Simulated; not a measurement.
## A series in volume scale on NbRu

Periodic Kohn-Sham DFT of a crystal at fixed atoms, scaled to volume_scale times the given cell; pressure positive in compression, energy less spherical unpolarised free atoms, largest_vzz the field gradient of largest size among the nuclei. The results are calculated, by an electronic-structure code.

The cell before it is scaled or strained (space group Pm-3m, No. 221):
```
NbRu
1.0
      3.1840     0.0000     0.0000
      0.0000     3.1840     0.0000
      0.0000     0.0000     3.1840
Nb Ru
1 1
Direct
  0.00000 0.00000 0.00000
  0.50000 0.50000 0.50000
```

Settings of every row: method all-electron LAPW; functional PBE; relativity scalar; k mesh 11x11x11; filling fermi-dirac; smearing width 0.03 eV; basis error target 0.25 meV/atom; nucleus gaussian.

Atom start moment: 0 on all atoms.

| row | volume scale | V (Å³/atom) | pressure (GPa) | energy less free atoms (eV/atom) |
| --- | --- | --- | --- | --- |
| 1 | 0.9405 | 15.179 | 13.309 | -9.8442 |
| 2 | 0.97 | 15.655 | 4.889 | -9.8709 |
| 3 | 1 | 16.139 | -2.397 | -9.8744 |
| 4 | 1.03 | 16.624 | ? | ? |
| 5 | 1.06 | 17.108 | -13.826 | -9.8235 |

Question: what pressure and energy less free atoms should row 4 give?

Worked fit of pressure. Take u = (V_r/V)^(2/3) − 1 with V_r = 15.897 Å³ an atom, which is twice the finite (Eulerian) strain; such expansions in the strain, on which the Birch-Murnaghan equation of state is built, carry the rest volume and the bulk modulus. The shown rows have u = 0.03129, 0.01028, -0.01002, -0.04777. Least squares give pressure = 1.0989 + 359.37 × u + 983.1 × u² GPa; a straight line predicts inner rows, each left out in turn, worse (root mean square 0.96 against 0.016 GPa). The rows lie off it by 0.003, -0.008, 0.006, -0.001 (root mean square 0.0052 GPa). The pressure vanishes at u = -0.0031, or V = 15.97 Å³ an atom, and there the bulk modulus at fixed shape and fractions is B = −V dP/dV = (2/3)(1 + u) dP/du = 235 GPa. The withheld row has u = -0.02937, so the fit gives 1.0989 + 359.37 × (-0.02937) + 983.1 × (-0.02937)² = -8.608 GPa.

The calculation gave -8.582 GPa. The fit lies 0.026 GPa (0.096 % of the column's range) below it; its largest miss of a shown row is 0.008 GPa.

Worked fit of energy less free atoms. Take u = (V_r/V)^(2/3) − 1 with V_r = 15.897 Å³ an atom, which is twice the finite (Eulerian) strain; such expansions in the strain, on which the Birch-Murnaghan equation of state is built, carry the rest volume and the bulk modulus. The shown rows have u = 0.03129, 0.01028, -0.01002, -0.04777. Least squares give energy less free atoms = −9.87538 + 0.1717 × u + 26.332 × u² eV/atom; a straight line predicts inner rows, each left out in turn, worse (root mean square 0.026 against 0.00014 eV/atom). The rows lie off it by 0.0000, -0.0001, 0.0001, 0.0000. Its lowest point lies at u = -0.0033, or V = 15.98 Å³ an atom, and the curvature there gives the bulk modulus at fixed shape and fractions, B = (4/9)(1 + u)² E″(u)/V = 233 GPa. The withheld row has u = -0.02937, so the fit gives −9.87538 + 0.1717 × (-0.02937) + 26.332 × (-0.02937)² = -9.8577 eV/atom.

The calculation gave -9.8576 eV/atom. The fit lies 0.0001 eV/atom (0.2 % of the column's range) below it, one unit of the last digit.

Timing: 5 timed runs behind this (inputs of 2 atoms) took 16 to 25 s of wall time each (median 17 s), on one thread (processor not recorded). The program was a development build.
